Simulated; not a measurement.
# Relaxing Al9Ga8N18

All numbers below come from DFT PBE, scalar-relativistic, plane waves, PAW. Settings: 420 eV cutoff, 2×2×2 k-mesh, shifted by half a step, Gaussian smearing of 0.01 eV, collinear spin.

What was changed: Ga vacancy (site c), charge -3, atoms relaxed at the host's cell.

The starting moments were lost, and the run ended without a moment.

In a supercell of 35 atoms the defect feels its periodic images.

Command:

```bash
dft run input.yaml --threads 4 --pin off --max-ram 6144MiB --backend cpu --events-out ev --progress --plain --runs-dir out
```

Input:

```yaml
crystal:
  lattice:
    - [-1.0e-10, -5.4944848187, -5.1426924465]
    - [-4.7583634337, 2.7472424094, -5.1426924465]
    - [4.7583634338, 2.7472424093, -5.1426924465]
  atoms:
    - { symbol: Al, position: [0.0014046475, 0.001553301, 0.001553301] }
    - { symbol: Al, position: [0.6649772157, 0.3316438824, 0.0060003197] }
    - { symbol: Al, position: [-0.0010511369, 0.6656155298, 0.3320974889] }
    - { symbol: Al, position: [-0.0010511369, 0.3320974889, 0.6656155298] }
    - { symbol: Al, position: [0.6649772157, 0.0060003197, 0.3316438824] }
    - { symbol: Al, position: [0.3348866343, 0.6680713141, 0.001553301] }
    - { symbol: Al, position: [0.339333653, 0.3316438824, 0.3316438824] }
    - { symbol: Al, position: [0.6654308223, 0.6656155298, 0.6656155298] }
    - { symbol: Al, position: [0.3348866343, 0.001553301, 0.6680713141] }
    - { symbol: Ga, position: [0.0611955541, 0.3855853209, 0.0566691415] }
    - { symbol: Ga, position: [0.3900024749, 0.7278622208, 0.3855853209] }
    - { symbol: Ga, position: [0.3900024749, 0.3855853209, 0.7278622208] }
    - { symbol: Ga, position: [0.0611955541, 0.0566691415, 0.3855853209] }
    - { symbol: Ga, position: [0.7189186543, 0.7278622208, 0.0566691415] }
    - { symbol: Ga, position: [0.7174288079, 0.3840954746, 0.3840954746] }
    - { symbol: Ga, position: [0.0558118107, 0.7224784774, 0.7224784774] }
    - { symbol: Ga, position: [0.7189186543, 0.0566691415, 0.7278622208] }
    - { symbol: "N", position: [0.5323918093, 0.199058476, 0.199058476], spin: 0.5 }
    - { symbol: "N", position: [0.1844944626, 0.5180758823, 0.1851555186] }
    - { symbol: "N", position: [0.5184888519, 0.8511611293, 0.5180758823] }
    - { symbol: "N", position: [0.5184888519, 0.5180758823, 0.8511611293] }
    - { symbol: "N", position: [0.1844944626, 0.1851555186, 0.5180758823] }
    - { symbol: "N", position: [0.8514092156, 0.8511611293, 0.1851555186] }
    - { symbol: "N", position: [0.8502556565, 0.5169223231, 0.5169223231] }
    - { symbol: "N", position: [0.1838078532, 0.8504745198, 0.8504745198] }
    - { symbol: "N", position: [0.8514092156, 0.1851555186, 0.8511611293] }
    - { symbol: "N", position: [0.1042212346, 0.128308418, 0.128308418], spin: 0.5 }
    - { symbol: "N", position: [0.7956402114, 0.462306878, 0.1206600967] }
    - { symbol: "N", position: [0.1227289474, 0.789395614, 0.4569237571] }
    - { symbol: "N", position: [0.1227289474, 0.4569237571, 0.789395614] }
    - { symbol: "N", position: [0.7956402114, 0.1206600967, 0.462306878] }
    - { symbol: "N", position: [0.4616417514, 0.7708879012, 0.128308418], spin: 0.5 }
    - { symbol: "N", position: [0.45399343, 0.462306878, 0.462306878] }
    - { symbol: "N", position: [0.7902570905, 0.789395614, 0.789395614] }
    - { symbol: "N", position: [0.4616417514, 0.128308418, 0.7708879012], spin: 0.5 }
  host:
    lattice:
      - [3.1722422892, 0.0, 0.0]
      - [-1.5861211446, 2.7472424094, 0.0]
      - [0.0, 0.0, 5.1426924465]
    atoms:
      - { symbol: Al, position: [0.0, 0.0, 0.9992981785] }
      - { symbol: Ga, position: [0.6666666667, 0.3333333333, 0.4972742233] }
      - { symbol: "N", position: [0.6666666667, 0.3333333333, 0.1116605988] }
      - { symbol: "N", position: [0.0, 0.0, 0.6281670095] }
total_charge: -3
basis:
  ecutwfc: 420
  xc_grid: 2
kpoints:
  mp_grid: { grid: [2, 2, 2], shift: [0.5, 0.5, 0.5] }
hamiltonian:
  xc: pbe
scf:
  occupations: { method: gaussian, width: 0.01 }
output:
  forces: true
  stress: false
  eigenvalues: true
  populations: true
  charged_corrections:
    defect_position: [0.38979748, 0.05646415, 0.05646415]
    epsilon: [[9.3107, 0.0, 0.0], [0.0, 9.3107, 0.0], [0.0, 0.0, 10.5146]]
magnetization:
  spin_polarized: true
relax:
  adjacent_minimum: "off"
  f_tol: 0.025
  max_steps: 45
```

F is the free energy.

Steps:

| step | F − F(1) (eV) | largest force component (eV/Å) |
| --- | --- | --- |
| 1 | 0.0000 | 0.889 |
| 2 | -0.0911 | 0.307 |
| 3 | -0.1045 | 0.047 |
| 4 | -0.1051 | 0.015 |

Relaxed structure:

```cif
data_structure
_symmetry_space_group_name_H-M 'P 1'
_symmetry_Int_Tables_number 1
_cell_length_a 7.5257
_cell_length_b 7.5257
_cell_length_c 7.5257
_cell_angle_alpha 78.437
_cell_angle_beta 78.437
_cell_angle_gamma 78.437
_cell_volume 403.36
loop_
_atom_site_label
_atom_site_type_symbol
_atom_site_fract_x
_atom_site_fract_y
_atom_site_fract_z
_atom_site_occupancy
Al1 Al 0.00316 0.00325 0.00325 1
Al2 Al 0.66607 0.33273 0.00609 1
Al3 Al 0.99888 0.66554 0.33142 1
Al4 Al 0.99888 0.33142 0.66554 1
Al5 Al 0.66607 0.00609 0.33273 1
Al6 Al 0.33658 0.66983 0.00325 1
Al7 Al 0.33942 0.33273 0.33273 1
Al8 Al 0.66475 0.66554 0.66554 1
Al9 Al 0.33658 0.00325 0.66983 1
Ga1 Ga 0.06109 0.38193 0.05742 1
Ga2 Ga 0.39076 0.72775 0.38193 1
Ga3 Ga 0.39076 0.38193 0.72775 1
Ga4 Ga 0.06109 0.05742 0.38193 1
Ga5 Ga 0.71527 0.72775 0.05742 1
Ga6 Ga 0.71601 0.38267 0.38267 1
Ga7 Ga 0.05572 0.72239 0.72239 1
Ga8 Ga 0.71527 0.05742 0.72775 1
N1 N 0.53464 0.20131 0.20131 1
N2 N 0.18427 0.51787 0.18506 1
N3 N 0.51840 0.85094 0.51787 1
N4 N 0.51840 0.51787 0.85094 1
N5 N 0.18427 0.18506 0.51787 1
N6 N 0.85120 0.85094 0.18506 1
N7 N 0.84999 0.51665 0.51665 1
N8 N 0.18331 0.84998 0.84998 1
N9 N 0.85120 0.18506 0.85094 1
N10 N 0.10624 0.12748 0.12748 1
N11 N 0.79673 0.46340 0.11982 1
N12 N 0.12223 0.78889 0.45672 1
N13 N 0.12223 0.45672 0.78889 1
N14 N 0.79673 0.11982 0.46340 1
N15 N 0.46082 0.77290 0.12748 1
N16 N 0.45316 0.46340 0.46340 1
N17 N 0.79005 0.78889 0.78889 1
N18 N 0.46082 0.12748 0.77290 1
```

The run converged. The run took roughly 4 core-minutes.